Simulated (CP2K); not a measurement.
**PBE/SZV on RbScS2: a test of settings**

Which settings matter? One reference run, then one change at a time; some changes are unwise on purpose.

Computed with CP2K 2026.2 (PBE/SZV, atoms fixed, no spin polarisation, unless a step's input says otherwise).

2 further runs of the same task are left out: 1 that didn't finish, 1 set aside as unsound or not needed.

## Step 1: The structure to begin with

It takes space group R-3m (No. 166, trigonal). Conventional cell: a = 3.851 Å, b = 3.851 Å, c = 22.752 Å, α = 90.00°, β = 90.00°, γ = 120.00°. Rb (site symmetry -3m) has 6 S at 3.27 Å as nearest neighbours. Around Sc (site symmetry -3m) lie 6 S at 2.62 Å. S (site symmetry 3m) has 3 Sc at 2.62 Å and 3 Rb at 3.27 Å as nearest neighbours.

As a file:

```xyz
4
Lattice="7.9033 0.0000 0.0000 6.9651 3.7349 0.0000 6.9651 1.7496 3.2998" Properties=species:S:1:pos:R:3 pbc="T T T"
Rb    0.0000    0.0000    0.0000
Sc   10.9168    2.7423    1.6499
S     4.9732    1.2492    0.7516
S    16.8604    4.2353    2.5482
```

## Step 2: The reference run

A small atomic basis brings errors of its own in gap and pressure, and the grid adds noise to the pressure.

run.inp reads:

```
&GLOBAL
 PROJECT run
 RUN_TYPE ENERGY_FORCE
 PRINT_LEVEL LOW
&END GLOBAL
&FORCE_EVAL
 METHOD QS
 STRESS_TENSOR ANALYTICAL
 &DFT
  BASIS_SET_FILE_NAME BASIS_MOLOPT
  POTENTIAL_FILE_NAME GTH_POTENTIALS
  &QS
   EXTRAPOLATION USE_GUESS
  &END QS
  &MGRID
   CUTOFF 500
   REL_CUTOFF 50
  &END MGRID
  &XC
   &XC_FUNCTIONAL PBE
   &END XC_FUNCTIONAL
  &END XC
  &KPOINTS
   SCHEME MONKHORST-PACK 5 5 5
   SYMMETRY F
   FULL_GRID F
  &END KPOINTS
  &SCF
   ADDED_MOS 10
   EPS_SCF 1e-6
   MAX_SCF 80
   &DIAGONALIZATION
   &END DIAGONALIZATION
   &MIXING
    METHOD BROYDEN_MIXING
    ALPHA 0.3
   &END MIXING
   &SMEAR
    METHOD FERMI_DIRAC
    ELECTRONIC_TEMPERATURE [K] 232
   &END SMEAR
   &PRINT
    &ITERATION_INFO
    &END ITERATION_INFO
   &END PRINT
  &END SCF
  &PRINT
   &BAND_STRUCTURE
    FILE_NAME bands.bs
    ADDED_MOS 6
    &KPOINT_SET
     UNITS B_VECTOR
     SPECIAL_POINT 0.00000000 0.00000000 0.00000000
     NPOINTS 0
    &END KPOINT_SET
    &KPOINT_SET
     UNITS B_VECTOR
     SPECIAL_POINT 0.50000000 0.50000000 0.50000000
     NPOINTS 0
    &END KPOINT_SET
    &KPOINT_SET
     UNITS B_VECTOR
     SPECIAL_POINT 0.81900976 0.18099024 0.50000000
     NPOINTS 0
    &END KPOINT_SET
    &KPOINT_SET
     UNITS B_VECTOR
     SPECIAL_POINT 0.50000000 -0.18099024 0.18099024
     NPOINTS 0
    &END KPOINT_SET
    &KPOINT_SET
     UNITS B_VECTOR
     SPECIAL_POINT 0.50000000 0.00000000 0.00000000
     NPOINTS 0
    &END KPOINT_SET
    &KPOINT_SET
     UNITS B_VECTOR
     SPECIAL_POINT 0.34049512 -0.34049512 0.00000000
     NPOINTS 0
    &END KPOINT_SET
    &KPOINT_SET
     UNITS B_VECTOR
     SPECIAL_POINT 0.65950488 0.00000000 0.34049512
     NPOINTS 0
    &END KPOINT_SET
    &KPOINT_SET
     UNITS B_VECTOR
     SPECIAL_POINT 0.50000000 0.00000000 0.50000000
     NPOINTS 0
    &END KPOINT_SET
    &KPOINT_SET
     UNITS B_VECTOR
     SPECIAL_POINT 0.00000000 0.50000000 0.50000000
     NPOINTS 0
    &END KPOINT_SET
   &END BAND_STRUCTURE
  &END PRINT
 &END DFT
 &SUBSYS
  &CELL
   A 7.90331287 0.00000000 0.00000000
   B 6.96511024 3.73491548 0.00000000
   C 6.96511024 1.74962051 3.29976086
  &END CELL
  &COORD
   SCALED
   Rb 0.00000000 0.00000000 0.00000000
   Sc 0.50000000 0.50000000 0.50000000
   S 0.22777674 0.22777674 0.22777674
   S 0.77222326 0.77222326 0.77222326
  &END COORD
  &KIND Rb
   BASIS_SET SZV-MOLOPT-SR-GTH
   POTENTIAL GTH-PBE
  &END KIND
  &KIND Sc
   BASIS_SET SZV-MOLOPT-SR-GTH
   POTENTIAL GTH-PBE
  &END KIND
  &KIND S
   BASIS_SET SZV-MOLOPT-SR-GTH
   POTENTIAL GTH-PBE
  &END KIND
 &END SUBSYS
 &PRINT
  &STRESS_TENSOR
  &END STRESS_TENSOR
  &FORCES
  &END FORCES
 &END PRINT
&END FORCE_EVAL
```

Command:

```console
cp2k.psmp -i run.inp
```

The program printed (excerpt; [...] marks lines left out):

```text
[...]
 CP2K| version string:                                       CP2K version 2026.2
[...]
                             - Atoms:                                          4
[...]
                             - Spherical basis functions:                     23
[...]
 Number of electrons:                                                         32
[...]
     1 NoMix/Diag. 0.30E+00    2.6     1.02112813       -91.1099585444 -9.11E+01
[...]
    15 Broy./Diag. 0.30E+00    4.5     0.00000085       -90.9951957151  4.14E-06
  *** SCF run converged in    15 steps ***
[...]
  Overlap energy of the core charge distribution:               0.00000000000000
  Self energy of the core charge distribution:               -183.64946648136151
  Core Hamiltonian energy:                                     45.98256072614387
  Hartree energy:                                              61.67576910964312
  Exchange-correlation energy:                                -15.00405906952819
  Electronic entropic energy:                                  -0.00000000000003
  Fermi energy:                                                 0.31694608128918
  Total energy:                                               -90.99519571510275
  Total energy (extrapolated to T->0):                        -90.99519571510274
[...]
 ENERGY| Total FORCE_EVAL ( QS ) energy [hartree]            -90.995193603110778
 FORCES| Atomic forces [hartree/bohr]
 FORCES|   Atom     x               y               z               |f|
 FORCES|      1 -2.65176036E-08 -6.66064721E-09  7.59901036E-08   8.07591689E-08
 FORCES|      2  2.25557552E-08  5.66613216E-09  1.64274389E-08   2.84732839E-08
 FORCES|      3 -2.14951561E-02 -5.39952480E-03 -3.24865557E-03   2.23997850E-02
 FORCES|      4  2.14951601E-02  5.39952579E-03  3.24856315E-03   2.23997756E-02
 FORCES| Sum    -2.71810352E-12 -6.10826494E-13 -6.12548207E-14
 FORCES| Total atomic force                                       2.78656561E-12
 STRESS| Analytical stress tensor [bar]
 STRESS|                        x                   y                   z
 STRESS|      x       -3.43342631794E+04  -1.80473541270E+03  -1.08618677298E+03
 STRESS|      y       -1.80473541270E+03  -2.76019033767E+04  -2.72711839582E+02
 STRESS|      z       -1.08618677298E+03  -2.72711839582E+02  -2.73129468132E+04
 STRESS| 1/3 Trace                                            -2.97497044564E+04
 STRESS| Determinant                                          -2.57612250162E+13
[...]
```

Wall time 76 s (2 threads of Arm Neoverse N1, shared host); peak memory 0.84 GiB.

Gap 1.40 eV; pressure -3.0 GPa.

## Step 3: Change: REL_CUTOFF = 80

run.inp, as its differences from that of step 2:

```diff
@@ -16,3 +16,3 @@
    CUTOFF 500
-   REL_CUTOFF 50
+   REL_CUTOFF 80
   &END MGRID
```

Command:

```console
cp2k.psmp -i run.inp
```

The program printed (excerpt; [...] marks lines left out):

```text
[...]
 CP2K| version string:                                       CP2K version 2026.2
[...]
                             - Atoms:                                          4
[...]
                             - Spherical basis functions:                     23
[...]
 Number of electrons:                                                         32
[...]
     1 NoMix/Diag. 0.30E+00    3.0     1.02112818       -91.1099585226 -9.11E+01
[...]
    15 Broy./Diag. 0.30E+00    5.5     0.00000085       -90.9951957000  4.14E-06
  *** SCF run converged in    15 steps ***
[...]
  Overlap energy of the core charge distribution:               0.00000000000000
  Self energy of the core charge distribution:               -183.64946648136151
  Core Hamiltonian energy:                                     45.98256074631660
  Hartree energy:                                              61.67576911984032
  Exchange-correlation energy:                                -15.00405908482408
  Electronic entropic energy:                                  -0.00000000000003
  Fermi energy:                                                 0.31694608614270
  Total energy:                                               -90.99519570002870
  Total energy (extrapolated to T->0):                        -90.99519570002869
[...]
 ENERGY| Total FORCE_EVAL ( QS ) energy [hartree]            -90.995193588035349
 FORCES| Atomic forces [hartree/bohr]
 FORCES|   Atom     x               y               z               |f|
 FORCES|      1 -2.65175822E-08 -6.66064642E-09  7.59901068E-08   8.07591648E-08
 FORCES|      2  2.25558234E-08  5.66614772E-09  1.64274559E-08   2.84733508E-08
 FORCES|      3 -2.14951554E-02 -5.39952463E-03 -3.24865547E-03   2.23997843E-02
 FORCES|      4  2.14951594E-02  5.39952562E-03  3.24856305E-03   2.23997749E-02
 FORCES| Sum    -2.67099537E-12 -6.07355312E-13 -3.95256744E-14
 FORCES| Total atomic force                                       2.73946327E-12
[...]
```

Wall time 91 s (2 threads of Arm Neoverse N1, shared host); peak memory 0.84 GiB.

Against the reference run the gap moves by 0.00 eV and the energy by 0.0 meV/atom.

## Step 4: Change: KPOINTS = 2x2x2

run.inp, as its differences from that of step 3:

```diff
@@ -16,3 +16,3 @@
    CUTOFF 500
-   REL_CUTOFF 80
+   REL_CUTOFF 50
   &END MGRID
@@ -23,3 +23,3 @@
   &KPOINTS
-   SCHEME MONKHORST-PACK 5 5 5
+   SCHEME MONKHORST-PACK 2 2 2
    SYMMETRY F
```

Command:

```console
cp2k.psmp -i run.inp
```

The program printed (excerpt; [...] marks lines left out):

```text
[...]
 CP2K| version string:                                       CP2K version 2026.2
[...]
                             - Atoms:                                          4
[...]
                             - Spherical basis functions:                     23
[...]
 Number of electrons:                                                         32
[...]
     1 NoMix/Diag. 0.30E+00    2.4     2.05259181       -91.1099585444 -9.11E+01
[...]
    15 Broy./Diag. 0.30E+00    4.4     0.00000039       -90.9528693624 -4.24E-06
  *** SCF run converged in    15 steps ***
[...]
  Overlap energy of the core charge distribution:               0.00000000000000
  Self energy of the core charge distribution:               -183.64946648136151
  Core Hamiltonian energy:                                     46.07516594448460
  Hartree energy:                                              61.64423119189047
  Exchange-correlation energy:                                -15.02280001744798
  Electronic entropic energy:                                  -0.00000000000002
  Fermi energy:                                                 0.32563026061005
  Total energy:                                               -90.95286936243443
  Total energy (extrapolated to T->0):                        -90.95286936243441
[...]
 ENERGY| Total FORCE_EVAL ( QS ) energy [hartree]            -90.952870279116951
 FORCES| Atomic forces [hartree/bohr]
 FORCES|   Atom     x               y               z               |f|
 FORCES|      1 -7.88066670E-09 -1.97926267E-09  2.77134655E-08   2.88800720E-08
 FORCES|      2 -1.60949046E-08 -4.04294492E-09  1.66885313E-08   2.35350470E-08
 FORCES|      3 -3.46244445E-02 -8.69754917E-03 -5.23289183E-03   3.60816113E-02
 FORCES|      4  3.46244685E-02  8.69755519E-03  5.23284743E-03   3.60816294E-02
 FORCES| Sum    -1.15814996E-12 -2.28731964E-13 -1.22108920E-13
 FORCES| Total atomic force                                       1.18681938E-12
[...]
```

It took 72 s on 2 threads of Arm Neoverse N1, shared host; peak memory 0.84 GiB.

Against the reference run the gap moves by -0.36 eV and the energy by +287.9 meV/atom.

## Step 5: Change: KPOINTS = 4x4x4

run.inp, as its differences from that of step 4:

```diff
@@ -23,3 +23,3 @@
   &KPOINTS
-   SCHEME MONKHORST-PACK 2 2 2
+   SCHEME MONKHORST-PACK 4 4 4
    SYMMETRY F
```

Command:

```console
cp2k.psmp -i run.inp
```

The program printed (excerpt; [...] marks lines left out):

```text
[...]
 CP2K| version string:                                       CP2K version 2026.2
[...]
                             - Atoms:                                          4
[...]
                             - Spherical basis functions:                     23
[...]
 Number of electrons:                                                         32
[...]
     1 NoMix/Diag. 0.30E+00    2.5     2.03029203       -91.1099585444 -9.11E+01
[...]
    15 Broy./Diag. 0.30E+00    4.5     0.00000054       -90.9920754397  2.38E-06
  *** SCF run converged in    15 steps ***
[...]
  Overlap energy of the core charge distribution:               0.00000000000000
  Self energy of the core charge distribution:               -183.64946648136151
  Core Hamiltonian energy:                                     45.98762859728078
  Hartree energy:                                              61.67550286043367
  Exchange-correlation energy:                                -15.00574041600705
  Electronic entropic energy:                                  -0.00000000000015
  Fermi energy:                                                 0.31717295619766
  Total energy:                                               -90.99207543965427
  Total energy (extrapolated to T->0):                        -90.99207543965420
[...]
 ENERGY| Total FORCE_EVAL ( QS ) energy [hartree]            -90.992073884682853
 FORCES| Atomic forces [hartree/bohr]
 FORCES|   Atom     x               y               z               |f|
 FORCES|      1  2.89298042E-09  7.26841840E-10  9.23875005E-08   9.24356419E-08
 FORCES|      2  3.51603374E-08  8.83255719E-09 -2.48482535E-09   3.63378281E-08
 FORCES|      3 -2.15024723E-02 -5.40135960E-03 -3.24973181E-03   2.24074040E-02
 FORCES|      4  2.15024342E-02  5.40135004E-03  3.24964191E-03   2.24073522E-02
 FORCES| Sum    -2.47581122E-12 -5.34187278E-13 -2.70029225E-13
 FORCES| Total atomic force                                       2.54713821E-12
[...]
```

Run time: 74 s. Hardware: 2 threads of Arm Neoverse N1, shared host; peak memory 0.84 GiB.

Against the reference run the gap moves by -0.04 eV and the energy by +21.2 meV/atom.

## Step 6: Change: REL_CUTOFF = 30

run.inp, as its differences from that of step 5:

```diff
@@ -16,3 +16,3 @@
    CUTOFF 500
-   REL_CUTOFF 50
+   REL_CUTOFF 30
   &END MGRID
@@ -23,3 +23,3 @@
   &KPOINTS
-   SCHEME MONKHORST-PACK 4 4 4
+   SCHEME MONKHORST-PACK 5 5 5
    SYMMETRY F
```

Command:

```console
cp2k.psmp -i run.inp
```

The program printed (excerpt; [...] marks lines left out):

```text
[...]
 CP2K| version string:                                       CP2K version 2026.2
[...]
                             - Atoms:                                          4
[...]
                             - Spherical basis functions:                     23
[...]
 Number of electrons:                                                         32
[...]
     1 NoMix/Diag. 0.30E+00    2.2     1.02117141       -91.1099886883 -9.11E+01
[...]
    15 Broy./Diag. 0.30E+00    3.8     0.00000085       -90.9952309792  4.13E-06
  *** SCF run converged in    15 steps ***
[...]
  Overlap energy of the core charge distribution:               0.00000000000000
  Self energy of the core charge distribution:               -183.64946648136151
  Core Hamiltonian energy:                                     45.98256565774036
  Hartree energy:                                              61.67576946623213
  Exchange-correlation energy:                                -15.00409962184846
  Electronic entropic energy:                                  -0.00000000000003
  Fermi energy:                                                 0.31694785920392
  Total energy:                                               -90.99523097923750
  Total energy (extrapolated to T->0):                        -90.99523097923749
[...]
 ENERGY| Total FORCE_EVAL ( QS ) energy [hartree]            -90.995228872765480
 FORCES| Atomic forces [hartree/bohr]
 FORCES|   Atom     x               y               z               |f|
 FORCES|      1 -2.65173556E-08 -6.66059490E-09  7.59897449E-08   8.07587457E-08
 FORCES|      2  2.25441094E-08  5.66319984E-09  1.64244490E-08   2.84617502E-08
 FORCES|      3 -2.14906797E-02 -5.39840033E-03 -3.24797903E-03   2.23951202E-02
 FORCES|      4  2.14906837E-02  5.39840133E-03  3.24788662E-03   2.23951108E-02
 FORCES| Sum    -8.34107783E-12 -2.03594346E-12 -3.72347552E-13
 FORCES| Total atomic force                                       8.59402629E-12
[...]
```

It took 63 s on 2 threads of Arm Neoverse N1, shared host; peak memory 0.84 GiB.

Against the reference run the gap moves by 0.00 eV and the energy by -0.2 meV/atom.

## Step 7: Change: XC_FUNCTIONAL = PADE

run.inp, as its differences from that of step 6:

```diff
@@ -16,6 +16,6 @@
    CUTOFF 500
-   REL_CUTOFF 30
+   REL_CUTOFF 50
   &END MGRID
   &XC
-   &XC_FUNCTIONAL PBE
+   &XC_FUNCTIONAL PADE
    &END XC_FUNCTIONAL
```

Command:

```console
cp2k.psmp -i run.inp
```

The program printed (excerpt; [...] marks lines left out):

```text
[...]
 CP2K| version string:                                       CP2K version 2026.2
[...]
                             - Atoms:                                          4
[...]
                             - Spherical basis functions:                     23
[...]
 Number of electrons:                                                         32
[...]
     1 NoMix/Diag. 0.30E+00    2.1     0.84573170       -90.8133840267 -9.08E+01
[...]
    16 Broy./Diag. 0.30E+00    4.1     0.00000004       -90.6903274618 -1.04E-06
  *** SCF run converged in    16 steps ***
[...]
  Overlap energy of the core charge distribution:               0.00000000000000
  Self energy of the core charge distribution:               -183.64946648136151
  Core Hamiltonian energy:                                     45.91026522101284
  Hartree energy:                                              61.72423238011208
  Exchange-correlation energy:                                -14.67535858158461
  Electronic entropic energy:                                  -0.00000000000005
  Fermi energy:                                                 0.31465232571971
  Total energy:                                               -90.69032746182125
  Total energy (extrapolated to T->0):                        -90.69032746182123
[...]
 ENERGY| Total FORCE_EVAL ( QS ) energy [hartree]            -90.690327653516064
 FORCES| Atomic forces [hartree/bohr]
 FORCES|   Atom     x               y               z               |f|
 FORCES|      1 -2.71303465E-08 -6.81459299E-09  8.09403753E-08   8.56378347E-08
 FORCES|      2  2.45431914E-08  6.16540719E-09  1.67026808E-08   3.03209504E-08
 FORCES|      3 -2.61218885E-02 -6.56174885E-03 -3.94790758E-03   2.72212340E-02
 FORCES|      4  2.61218911E-02  6.56174950E-03  3.94780994E-03   2.72212225E-02
 FORCES| Sum    -1.17787724E-14  7.09467207E-14 -2.30241173E-14
 FORCES| Total atomic force                                       7.55134865E-14
[...]
```

It took 72 s on 2 threads of Arm Neoverse N1, shared host; peak memory 0.78 GiB.

Totals of another method or basis aren't compared here.

## Step 8: Change: MAX_SCF = 2

run.inp, as its differences from that of step 7:

```diff
@@ -19,3 +19,3 @@
   &XC
-   &XC_FUNCTIONAL PADE
+   &XC_FUNCTIONAL PBE
    &END XC_FUNCTIONAL
@@ -30,3 +30,3 @@
    EPS_SCF 1e-6
-   MAX_SCF 80
+   MAX_SCF 2
    &DIAGONALIZATION
```

Command:

```console
cp2k.psmp -i run.inp
```

The program printed:

```text
[... start of the log left out ...]
 * /| |                                                                        *
 *******************************************************************************

 ===== Routine Calling Stack =====

            4 scf_env_do_scf
            3 qs_energies
            2 qs_forces
            1 CP2K

Program received signal SIGABRT: Process abort signal.

Backtrace for this error:
#0  0x5f0fe9f8f957 in ???
#1  0x5f100a844cac in __pthread_kill_implementation
#2  0x5f100a7ebfb7 in raise
#3  0x5f100a7d5d37 in abort
#4  0x5f0fea662d83 in ???
#5  0x5f0fea664297 in ???
#6  0x5f0feb5399ab in ???
#7  0x5f0feb543c7b in ???
#8  0x5f0feb3b555b in ???
#9  0x5f0fea244d13 in ???
#10  0x5f0fea03a0cf in ???
#11  0x5f0fea91745f in ???
#12  0x5f0fea919d0b in ???
#13  0x5f0fea030db3 in ???
#14  0x5f0fea02ef13 in ???
#15  0x5f100a7d6573 in __libc_start_call_main
#16  0x5f100a7d6657 in __libc_start_main_impl
#17  0x5f0fea02f06f in ???
#18  0xffffffffffffffff in ???
```

Wall time 12 s (2 threads of Arm Neoverse N1, shared host); peak memory 0.77 GiB.

The run did not converge: «SCF run NOT converged».

## Step 9: Results

| change | ends | gap (eV) | energy (meV/atom) | pressure (GPa) | time |
| --- | --- | --- | --- | --- | --- |
| none | converged | 1.40 | 0 | -3.0 | 76 s |
| REL_CUTOFF = 80 | converged | 0.00 | 0.0 | 0.0 | 91 s |
| KPOINTS = 2x2x2 | converged | -0.36 | +287.9 | +0.7 | 72 s |
| KPOINTS = 4x4x4 | converged | -0.04 | +21.2 | 0.0 | 74 s |
| REL_CUTOFF = 30 | converged | 0.00 | -0.2 | 0.0 | 63 s |
| XC_FUNCTIONAL = PADE | converged | -0.17 | – | -3.3 | 72 s |
| MAX_SCF = 2 | not converged | – | – | – | 12 s |

The first row holds values, the others changes from it. Keys are the program's: temperature in eV (tblite) or K (CP2K), cutoffs in Ry, CUTOFP in Å. Among the numerical settings, KPOINTS = 2x2x2 moves the energy most (+287.9 meV/atom). 1 of the 6 changes gave no result. The changed runs test settings; they are no properties of the crystal.
